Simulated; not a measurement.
BaTiO3:

```
Ba Ti O
1.0
     4.00600    0.00000    0.00000
     0.00000    4.00600    0.00000
     0.00000    0.00000    4.00600
Ba Ti O
1 1 3
Direct
  0.50000 0.50000 0.50000
  0.00000 0.00000 0.00000
  0.00000 0.00000 0.50000
  0.00000 0.50000 0.00000
  0.50000 0.00000 0.00000
```

Base run:

| Property | Result |
| --- | --- |
| Program | unnamed code |
| Functional | PBE |
| Potentials or basis | all-electron LAPW, scalar-relativistic |
| Cutoff | 358 eV |
| Density cutoff | 1432 eV |
| Basis error allowed | 0.002 eV/atom |
| k mesh | 7 × 7 × 7 |
| Occupations | fermi-dirac, width 0.05 eV |
| Spin | no spin polarisation |

Its results: band gap on the k mesh 1.86 eV, indirect (least direct gap 1.91 eV); pressure 1.7 GPa.

Q: The run is repeated on the same cell with these changes: functional from PBE to r2SCAN. What comes out?

A: Band gap on the k mesh 2.21 eV, indirect (least direct gap 2.26 eV); pressure -1.6 GPa.

r2SCAN gives the wider gap, since meta-GGAs in the generalised Kohn-Sham scheme recover part of the derivative discontinuity.

Caveats: spin-orbit coupling is left out, which moves the levels of the heavy elements.

A k mesh can miss the band edges.

Not every run made on this cell is shown here.

Wall-clock times with 5 atoms in the input: PBE band structure, 20 s; r2SCAN band structure, 23 s. They ran on 4 threads of Arm Neoverse N1. Launch command: `dft run input.yaml --threads 4 --pin off --max-ram 12288MiB --backend cpu --events-out ev --progress --plain --runs-dir out`. This isn't a like-for-like benchmark. The hosts were shared, and the program was a development build.
